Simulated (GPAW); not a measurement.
# BaO (Fm-3m) in GPAW: a series of runs

Runs on BaO. Level: PBE. Tasks: dielectric tensor.

All numbers are computed with GPAW 26.7.0; they aren't measurements. Logs are shortened: lines on timing, memory, paths and dates and some standing lists are left out, and cuts for length are marked. The log counts tension as positive stress, the text compression.

## (1) Starting point

Symmetry: Fm-3m, No. 225, cubic system. The conventional cell has a = 5.572 Å, b = 5.572 Å, c = 5.572 Å, α = 90.00°, β = 90.00°, γ = 90.00°. Around Ba (site symmetry m-3m) lie 6 O at 2.79 Å. O (site symmetry m-3m) is surrounded by 6 Ba at 2.79 Å.

## (2) Dielectric tensor, PBE

Contents of run.py:

```python
import numpy as np
from ase import Atoms
from ase.dft.bandgap import bandgap
from ase.io import write
from gpaw import GPAW, PW
from gpaw.response.df import DielectricFunction

atoms = Atoms(['Ba', 'O'],
              cell=[[0.0, 2.7861883605, 2.7861883605],
                    [2.7861883605, 0.0, 2.7861883605],
                    [2.7861883605, 2.7861883605, 0.0]],
              scaled_positions=[[0.0, 0.0, 0.0],
                                [0.5, 0.5, 0.5]],
              pbc=True)

calc = GPAW(mode=PW(600),
            xc='PBE',
            kpts={'size': (7, 7, 7), 'gamma': True},
            occupations={'name': 'fermi-dirac', 'width': 0.001},
            nbands=16,
            convergence={'density': 1e-06},
            maxiter=150,
            txt='gpaw.txt')
atoms.calc = calc
energy = atoms.get_potential_energy()
calc.write('gs.gpw')
write('result.traj', atoms)
print(f'Energy: {energy:.6f} eV')
print('Fermi level:', round(calc.get_fermi_level(), 4), 'eV')
print(f'Gap: {bandgap(calc)[0]:.4f} eV, direct: {bandgap(calc, direct=True)[0]:.4f} eV')

for size in [(19, 19, 19)]:
    name = 'x'.join(str(n) for n in size)
    dense = calc.fixed_density(kpts={'size': size, 'gamma': True},
                               nbands=34, convergence={'bands': 28, 'eigenstates': 1e-7},
                               update_fermi_level=True, txt=f'dense-{name}.txt')
    dense.write(f'{name}.gpw', mode='all')
    df = DielectricFunction(f'{name}.gpw', frequencies=np.array([0.0]), hilbert=False, eta=0.001,
                            ecut=80, nbands=28, intraband=False, txt=f'df-{name}.txt')
    for xc in ['RPA']:
        for direction in ['x', 'y', 'z', [0, 1, 1], [1, 0, 1], [1, 1, 0]]:
            e0, e = df.get_macroscopic_dielectric_constant(xc=xc, direction=direction)
            print(f'{name} {xc} {direction}: {e0:.4f} without, {e:.4f} with local fields')
```

Potentials or basis: GPAW PAW data sets (gpaw-data 1.2.1), pw.

Launch:

```console
$ OMP_NUM_THREADS=1 python run.py
```

gpaw.txt:

```text
__  _  _
 | _ |_)|_||  |
 |__||  | ||/\| - 26.7.0

Input parameters:
  mode=PW(ecut=600.0),
  convergence={'density': 1e-06},
  kpts=MonkhorstPack(size=(7, 7, 7), gamma=True),
  maxiter=150,
  nbands=16,
  occupations=Occupations(name='fermi-dirac', width=0.001),
  xc=XC(name='PBE')

Diagonalizing LCAO Hamiltonian
Converting LCAO to pw mode

                O

       Ba

Atoms  # Å, Bohr magnetons
|   | symbol |        x |        y |        z |    initial magnetic moments |
|---|--------|----------|----------|----------|-----------------------------|
| 0 |     Ba | 0.000000 | 0.000000 | 0.000000 | ( 0.0000,  0.0000,  0.0000) |
| 1 |      O | 2.786188 | 2.786188 | 2.786188 | ( 0.0000,  0.0000,  0.0000) |

Unit cell  # Å
| periodic |        x |        y |        z |  lengths |    angles |
|----------|----------|----------|----------|----------|-----------|
|      yes | 0.000000 | 2.786188 | 2.786188 | 3.940265 | 60.000000 |
|      yes | 2.786188 | 0.000000 | 2.786188 | 3.940265 | 60.000000 |
|      yes | 2.786188 | 2.786188 | 0.000000 | 3.940265 | 60.000000 |

Number of symmetries: 48
Symmetry operations  # r_c * U_cc + t_c -> r_c
|    | kind |            matrix            |
|----|------|------------------------------|
|  0 |  σ   |  1, 0, 0,  1, 0,-1,  1,-1, 0 |
|  1 |  C2  |  1, 0, 0,  1,-1, 0,  1, 0,-1 |
|  2 |  E   |  1, 0, 0,  0, 1, 0,  0, 0, 1 |
|  3 |  σ   |  1, 0, 0,  0, 0, 1,  0, 1, 0 |
|  4 |  C4  |  1, 0,-1,  1, 0, 0,  1,-1, 0 |
|  5 |  S6  |  1, 0,-1,  1,-1, 0,  1, 0, 0 |
|  6 |  σ   |  1, 0,-1,  0, 1,-1,  0, 0,-1 |
|  7 |  C3  |  1, 0,-1,  0, 0,-1,  0, 1,-1 |
|  8 |  S6  |  1,-1, 0,  1, 0, 0,  1, 0,-1 |
|  9 |  C4  |  1,-1, 0,  1, 0,-1,  1, 0, 0 |
| 10 |  C3  |  1,-1, 0,  0,-1, 1,  0,-1, 0 |
| 11 |  σ   |  1,-1, 0,  0,-1, 0,  0,-1, 1 |
| 12 |  σ   |  0, 1, 0,  1, 0, 0,  0, 0, 1 |
| 13 |  C4  |  0, 1, 0,  0, 1,-1, -1, 1, 0 |
| 14 |  C3  |  0, 1, 0,  0, 0, 1,  1, 0, 0 |
| 15 |  S6  |  0, 1, 0, -1, 1, 0,  0, 1,-1 |
| 16 |  C2  |  0, 1,-1,  1, 0,-1,  0, 0,-1 |
| 17 |  σ   |  0, 1,-1,  0, 1, 0, -1, 1, 0 |
| 18 |  S4  |  0, 1,-1,  0, 0,-1,  1, 0,-1 |
| 19 |  C4  |  0, 1,-1, -1, 1, 0,  0, 1, 0 |
| 20 |  C3  |  0, 0, 1,  1, 0, 0,  0, 1, 0 |
| 21 |  σ   |  0, 0, 1,  0, 1, 0,  1, 0, 0 |
| 22 |  S6  |  0, 0, 1,  0,-1, 1, -1, 0, 1 |
| 23 |  C4  |  0, 0, 1, -1, 0, 1,  0,-1, 1 |
| 24 |  S4  |  0, 0,-1,  1, 0,-1,  0, 1,-1 |
| 25 |  C3  |  0, 0,-1,  0, 1,-1,  1, 0,-1 |
| 26 |  C2  |  0, 0,-1,  0,-1, 0, -1, 0, 0 |
| 27 |  S6  |  0, 0,-1, -1, 0, 0,  0,-1, 0 |
| 28 |  S4  |  0,-1, 1,  1,-1, 0,  0,-1, 0 |
| 29 |  C4  |  0,-1, 1,  0, 0, 1, -1, 0, 1 |
| 30 |  C2  |  0,-1, 1,  0,-1, 0,  1,-1, 0 |
| 31 |  σ   |  0,-1, 1, -1, 0, 1,  0, 0, 1 |
| 32 |  C3  |  0,-1, 0,  1,-1, 0,  0,-1, 1 |
| 33 |  S6  |  0,-1, 0,  0, 0,-1, -1, 0, 0 |
| 34 |  S4  |  0,-1, 0,  0,-1, 1,  1,-1, 0 |
| 35 |  C2  |  0,-1, 0, -1, 0, 0,  0, 0,-1 |
| 36 |  C2  | -1, 1, 0,  0, 1, 0,  0, 1,-1 |
| 37 |  S6  | -1, 1, 0,  0, 1,-1,  0, 1, 0 |
| 38 |  S4  | -1, 1, 0, -1, 0, 1, -1, 0, 0 |
| 39 |  C3  | -1, 1, 0, -1, 0, 0, -1, 0, 1 |
| 40 |  S6  | -1, 0, 1,  0, 0, 1,  0,-1, 1 |
| 41 |  C2  | -1, 0, 1,  0,-1, 1,  0, 0, 1 |
| 42 |  C3  | -1, 0, 1, -1, 1, 0, -1, 0, 0 |
| 43 |  S4  | -1, 0, 1, -1, 0, 0, -1, 1, 0 |
| 44 |  C2  | -1, 0, 0,  0, 0,-1,  0,-1, 0 |
| 45 |  i   | -1, 0, 0,  0,-1, 0,  0, 0,-1 |
| 46 |  σ   | -1, 0, 0, -1, 1, 0, -1, 0, 1 |
| 47 |  C2  | -1, 0, 0, -1, 0, 1, -1, 1, 0 |

BZ-sampling:
  Number of BZ points: 343
  Number of IBZ points: 20

  Monkhorst-Pack size: [7, 7, 7]
  Monkhorst-Pack shift: [0, 0, 0]

K-points  # in reciprocal-cell coordinates
|     |                                coordinates |     weight |
|-----|--------------------------------------------|------------|
|   0 | (  0.00000000,   0.00000000,   0.00000000) | 0.00291545 |
|   1 | (  0.14285714,   0.14285714,   0.00000000) | 0.01749271 |
|   2 | (  0.14285714,   0.14285714,   0.14285714) | 0.02332362 |
|   3 | (  0.28571429,   0.14285714,   0.14285714) | 0.03498542 |
|   4 | (  0.28571429,   0.28571429,   0.00000000) | 0.01749271 |
|   5 | (  0.28571429,   0.28571429,   0.14285714) | 0.06997085 |
|   6 | (  0.28571429,   0.28571429,   0.28571429) | 0.02332362 |
|   7 | (  0.42857143,  -0.28571429,  -0.28571429) | 0.03498542 |
|   8 | (  0.42857143,   0.28571429,  -0.42857143) | 0.13994169 |
|   9 | (  0.42857143,   0.28571429,  -0.28571429) | 0.06997085 |
| ... |                                            |            |
|  19 | (  0.42857143,   0.42857143,   0.42857143) | 0.02332362 |

Plane wave coefficients: 1464
Cutoff: 600.0 eV

Spin-components: 1 (collinear spins)
Bands:           16
Projectors:      11
Spin-degeneracy: 2
Datatype:        complex128

Parallelization:
  kpt:    1
  domain: 1
  band:   1

Density:
  Valence electrons: 16.0
  Components: 1
  Grid points: [24 24 24]
  Charge: 0.0  # |e|

Potential:
  Grid points: [24 24 24]

species:
  Ba:
    name:    Barium
    Z:       56.0
    valence: 10
    core:    46
    charge:  0.0  # [|e|]
    compensation charges:
      type: gauss
      rc: 0.37  # [Å]
      lmax: 2
    cutoffs:
      filter: 2.06  # [Å]
      core: 2.33  # [Å]
    projectors
    | kind |    occ | energy [eV] | rcut [Å] |
    |------|--------|-------------|----------|
    |   5s |  2.000 |     -33.644 |    1.164 |
    |   6s |  2.000 |      -3.229 |    1.164 |
    |   5p |  6.000 |     -18.744 |    1.164 |
    |    p |        |       0.000 |    1.164 |
    |    d |        |       0.000 |    1.164 |
    |    d |        |      27.211 |    1.164 |

    Using partial waves for Ba as LCAO basis

  O:
    name:    Oxygen
    Z:       8.0
    valence: 6
    core:    2
    charge:  0.0  # [|e|]
    compensation charges:
      type: gauss
      rc: 0.21  # [Å]
      lmax: 2
    cutoffs:
      filter: 1.17  # [Å]
      core: 0.83  # [Å]
    projectors
    | kind |    occ | energy [eV] | rcut [Å] |
    |------|--------|-------------|----------|
    |   2s |  2.000 |     -23.961 |    0.688 |
    |   2p |  4.000 |      -9.029 |    0.598 |
    |    s |        |       3.251 |    0.688 |
    |    p |        |      18.182 |    0.598 |
    |    d |        |       0.000 |    0.619 |

    Using partial waves for O as LCAO basis

Reference energy: -223318.694812  # eV

eigensolver:
  PPCG
  Converge bands: occupied
  niter=2

density mixing:
  MSR1-Mixer
  Pratt-step length: 0.05
  Maximum mixing coefficient: 0.75
  Old densities: 10
  SVD Regularization: 0.005
  Good broyden scale: 1.0
  Trust region scale: 1.0
  Backstep threshold: 4.0
  History deletion threshold: 6.0
  Fourier metric: weight=20.0, sigma=0.015

occupation numbers:
  Fermi-Dirac:
    width: 0.0010  # eV

poisson solver:
  ecut: 4800.0  # eV

xc functional:
  name: PBE with 2 nearest neighbor stencil

convergence criteria:
- Maximum integral of absolute [dens]ity change: 1e-06 electrons / valence electron
- Maximum [total energy] change in last 3 cyles: 0.0005 eV / valence electron
- Maximum integral of absolute [eigenst]ate change: 4e-08 eV^2 / valence electron
maximum number of iterations: 150

SCF iterations
|iter     | |      energy | eigst |  dens |
|---------|-|-------------|-------|-------|
|iter:   1| |  -13.768176 | +0.29 |       |
|iter:   2| |  -13.190222 | -1.99 | -0.89 |
|iter:   3| |  -11.980320 | -1.33 | -0.95 |
|iter:   4| |  -11.940459 | -2.33 | -1.38 |
|iter:   5| |  -11.942369 | -3.08 | -1.61 |
|iter:   6| |  -11.941325c| -4.18 | -2.34 |
|iter:   7| |  -11.941536c| -4.62 | -2.75 |
|iter:   8| |  -11.941534c| -6.41 | -3.41 |
|iter:   9| |  -11.941535c| -7.20 | -4.04 |
|iter:  10| |  -11.941535c| -7.84c| -4.83 |
|iter:  11| |  -11.941535c| -8.37c| -5.28 |
|iter:  12| |  -11.941535c| -9.57c| -6.28c|

Converged in 12 steps
Energy contributions relative to reference atoms: (reference = -223318.694812)

Energy contributions:
  Kinetic:          13.093906
  Coulomb:         -10.817144
  Zero:              0.101674
  External:          0.000000
  Xc:              -14.319971
  Entropy:          -0.000000
  Spinorbit:         0.000000
  ----------------------------
  Free energy:     -11.941535
  Extrapolated:    -11.941535

dipole moment: (-33.718255, -33.718255, -33.718255)  # |e|*Ang

Fermi level: 7.367
Eigenvalues  # (at kpt = [0.000, 0.000, 0.000])
| band index |      eig [eV] | occ [0-2] |
|------------|---------------|-----------|
|          0 |       -18.967 |     2.000 |
|          1 |        -8.035 |     2.000 |
|          2 |        -3.546 |     2.000 |
|          3 |        -3.546 |     2.000 |
|          4 |        -3.546 |     2.000 |
|          5 |         6.577 |     2.000 |
[... 8 lines left out ...]
|         14 |        16.591 |     0.000 |
|         15 |        25.185 |     0.000 |

Gap: 2.189 eV
Transition (v -> c):
  (s=0, k=15, n=7, [0.43, 0.43, -0.14]) -> (s=0, k=16, n=8, [0.43, 0.43, 0.00])
Direct/indirect transitions are different
Direct gap: 2.308 eV
Transition at: (s=0, k=16, n=7, [0.43, 0.43, 0.00])
# Writing to gs.gpw (mode='')
```

stdout:

```text
Energy: -11.941535 eV
Fermi level: 7.3672 eV
Gap: 2.1887 eV, direct: 2.3079 eV
19x19x19 RPA x: 4.4062 without, 4.0037 with local fields
19x19x19 RPA y: 4.4062 without, 4.0037 with local fields
19x19x19 RPA z: 4.4062 without, 4.0037 with local fields
19x19x19 RPA [0, 1, 1]: 4.4062 without, 4.0037 with local fields
19x19x19 RPA [1, 0, 1]: 4.4062 without, 4.0037 with local fields
19x19x19 RPA [1, 1, 0]: 4.4062 without, 4.0037 with local fields
```

Wall time 4.3 min (1 thread of Arm Neoverse V1, shared host); peak memory 0.55 GiB.

What came out:

- Free energy: -11.9415 eV
- Band gap on the k mesh: 2.19 eV, indirect (least direct gap 2.31 eV)
- Electronic dielectric tensor (diagonal): 4.00

Electronic dielectric tensor:
```
4.00 0.00 0.00
0.00 4.00 0.00
0.00 0.00 4.00
```

Caveat: the long-wavelength limit can be off by a per cent or two; spin-orbit coupling is left out, which moves the levels of the heavy elements; an odd mesh through Γ misses points on the zone boundary, where band edges often lie. Expect the measured gap to be larger: semilocal functionals such as PBE lack the derivative discontinuity.

## (3) Dielectric tensor, PBE

This run uses another cell than the first one, of 22.04 Å³/atom, 1.019 times its volume.

run.py, as its differences from that of step 2:

```diff
@@ -8,5 +8,5 @@
 atoms = Atoms(['Ba', 'O'],
-              cell=[[0.0, 2.7861883605, 2.7861883605],
-                    [2.7861883605, 0.0, 2.7861883605],
-                    [2.7861883605, 2.7861883605, 0.0]],
+              cell=[[0.0, 2.8039352617, 2.8039352617],
+                    [2.8039352617, 0.0, 2.8039352617],
+                    [2.8039352617, 2.8039352617, 0.0]],
               scaled_positions=[[0.0, 0.0, 0.0],
```

Potentials or basis: GPAW PAW data sets (gpaw-data 1.2.1), pw.

Launch:

```console
$ OMP_NUM_THREADS=1 python run.py
```

gpaw.txt:

```text
__  _  _
 | _ |_)|_||  |
 |__||  | ||/\| - 26.7.0

Input parameters:
  mode=PW(ecut=600.0),
  convergence={'density': 1e-06},
  kpts=MonkhorstPack(size=(7, 7, 7), gamma=True),
  maxiter=150,
  nbands=16,
  occupations=Occupations(name='fermi-dirac', width=0.001),
  xc=XC(name='PBE')

Diagonalizing LCAO Hamiltonian
Converting LCAO to pw mode

                O

       Ba

Atoms  # Å, Bohr magnetons
|   | symbol |        x |        y |        z |    initial magnetic moments |
|---|--------|----------|----------|----------|-----------------------------|
| 0 |     Ba | 0.000000 | 0.000000 | 0.000000 | ( 0.0000,  0.0000,  0.0000) |
| 1 |      O | 2.803935 | 2.803935 | 2.803935 | ( 0.0000,  0.0000,  0.0000) |

Unit cell  # Å
| periodic |        x |        y |        z |  lengths |    angles |
|----------|----------|----------|----------|----------|-----------|
|      yes | 0.000000 | 2.803935 | 2.803935 | 3.965363 | 60.000000 |
|      yes | 2.803935 | 0.000000 | 2.803935 | 3.965363 | 60.000000 |
|      yes | 2.803935 | 2.803935 | 0.000000 | 3.965363 | 60.000000 |

Number of symmetries: 48
Symmetry operations  # r_c * U_cc + t_c -> r_c
|    | kind |            matrix            |
|----|------|------------------------------|
|  0 |  σ   |  1, 0, 0,  1, 0,-1,  1,-1, 0 |
|  1 |  C2  |  1, 0, 0,  1,-1, 0,  1, 0,-1 |
|  2 |  E   |  1, 0, 0,  0, 1, 0,  0, 0, 1 |
|  3 |  σ   |  1, 0, 0,  0, 0, 1,  0, 1, 0 |
|  4 |  C4  |  1, 0,-1,  1, 0, 0,  1,-1, 0 |
|  5 |  S6  |  1, 0,-1,  1,-1, 0,  1, 0, 0 |
|  6 |  σ   |  1, 0,-1,  0, 1,-1,  0, 0,-1 |
[... 155 lines left out ...]
  Fourier metric: weight=20.0, sigma=0.015

occupation numbers:
  Fermi-Dirac:
    width: 0.0010  # eV

poisson solver:
  ecut: 4800.0  # eV

xc functional:
  name: PBE with 2 nearest neighbor stencil

convergence criteria:
- Maximum integral of absolute [dens]ity change: 1e-06 electrons / valence electron
- Maximum [total energy] change in last 3 cyles: 0.0005 eV / valence electron
- Maximum integral of absolute [eigenst]ate change: 4e-08 eV^2 / valence electron
maximum number of iterations: 150

SCF iterations
|iter     | |      energy | eigst |  dens |
|---------|-|-------------|-------|-------|
|iter:   1| |  -13.767111 | +0.29 |       |
|iter:   2| |  -13.187977 | -1.97 | -0.89 |
|iter:   3| |  -11.983281 | -1.32 | -0.95 |
|iter:   4| |  -11.942305 | -2.31 | -1.37 |
|iter:   5| |  -11.944040 | -3.07 | -1.60 |
|iter:   6| |  -11.942935c| -4.16 | -2.33 |
|iter:   7| |  -11.943153c| -4.59 | -2.74 |
|iter:   8| |  -11.943151c| -6.38 | -3.40 |
|iter:   9| |  -11.943151c| -7.17 | -4.02 |
|iter:  10| |  -11.943151c| -7.82c| -4.81 |
|iter:  11| |  -11.943151c| -8.34c| -5.27 |
|iter:  12| |  -11.943151c| -9.53c| -6.27c|

Converged in 12 steps
Energy contributions relative to reference atoms: (reference = -223318.694812)

Energy contributions:
  Kinetic:          11.742897
  Coulomb:          -9.746511
  Zero:              0.102637
  External:          0.000000
  Xc:              -14.042175
  Entropy:          -0.000000
  Spinorbit:         0.000000
  ----------------------------
  Free energy:     -11.943151
  Extrapolated:    -11.943151

dipole moment: (-33.931584, -33.931584, -33.931584)  # |e|*Ang

Fermi level: 7.092
Eigenvalues  # (at kpt = [0.000, 0.000, 0.000])
| band index |      eig [eV] | occ [0-2] |
|------------|---------------|-----------|
|          0 |       -19.197 |     2.000 |
|          1 |        -8.205 |     2.000 |
|          2 |        -3.810 |     2.000 |
|          3 |        -3.810 |     2.000 |
|          4 |        -3.810 |     2.000 |
|          5 |         6.403 |     2.000 |
[... 8 lines left out ...]
|         14 |        16.357 |     0.000 |
|         15 |        24.798 |     0.000 |

Gap: 2.244 eV
Transition (v -> c):
  (s=0, k=15, n=7, [0.43, 0.43, -0.14]) -> (s=0, k=16, n=8, [0.43, 0.43, 0.00])
Direct/indirect transitions are different
Direct gap: 2.336 eV
Transition at: (s=0, k=16, n=7, [0.43, 0.43, 0.00])
# Writing to gs.gpw (mode='')
```

stdout:

```text
Energy: -11.943151 eV
Fermi level: 7.092 eV
Gap: 2.2444 eV, direct: 2.3360 eV
19x19x19 RPA x: 4.3888 without, 3.9877 with local fields
19x19x19 RPA y: 4.3888 without, 3.9877 with local fields
19x19x19 RPA z: 4.3888 without, 3.9877 with local fields
19x19x19 RPA [0, 1, 1]: 4.3888 without, 3.9877 with local fields
19x19x19 RPA [1, 0, 1]: 4.3888 without, 3.9877 with local fields
19x19x19 RPA [1, 1, 0]: 4.3888 without, 3.9877 with local fields
```

df-19x19x19.txt:

```text
FrequencyGridDescriptor(from 0.000 to 0.000 eV, 1 points)
FrequencyGridDescriptor(from 0.000 to 0.000 eV, 1 points)

Calculating chi0 body with:
    Ground state adapter containing:
    Number of spins: 1
    Number of kpoints: 6859
    Number of irreducible kpoints: 220
    Number of completely occupied states: 8
    Number of partially occupied states: 8

    Linear response parametrization:
    q_c: [0.0, 0.0, 0.0]
    Number of frequency points: 1
    Planewave cutoff: 80.0
    Number of bands: 28
    Number of planewaves: 65
    Broadening (eta): 0.001

Integrating chi0 body.

Symmetries of q_c:
    Direct symmetries (Uq -> q): 48
    Indirect symmetries (TUq -> q): 0
In total 48 allowed symmetries.

Integral kind: response function

Calculating chi0 optical extensions with:
    Ground state adapter containing:
    Number of spins: 1
    Number of kpoints: 6859
    Number of irreducible kpoints: 220
    Number of completely occupied states: 8
    Number of partially occupied states: 8

    Linear response parametrization:
    Number of frequency points: 1
    Planewave cutoff: 80.0
    Number of bands: 28
    Number of planewaves: 65
    Broadening (eta): 0.001
Integrating chi0 head and wings.

Symmetries of q_c:
    Direct symmetries (Uq -> q): 48
    Indirect symmetries (TUq -> q): 0
In total 48 allowed symmetries.

Integral kind: response function wings

Finished calculating chi0
```

Wall time 4.4 min (1 thread of Arm Neoverse V1, shared host); peak memory 0.55 GiB.

What came out:

```yaml
Free_energy: -11.9432 eV
Band_gap_on_the_k_mesh: 2.24 eV, indirect (least direct gap 2.34 eV)
Electronic_dielectric_tensor_diagonal: 3.99
```

Electronic dielectric tensor:
```
3.99 0.00 0.00
0.00 3.99 0.00
0.00 0.00 3.99
```

Caveat: the long-wavelength limit can be off by a per cent or two; spin-orbit coupling is left out, which moves the levels of the heavy elements; an odd mesh through Γ misses points on the zone boundary, where band edges often lie.
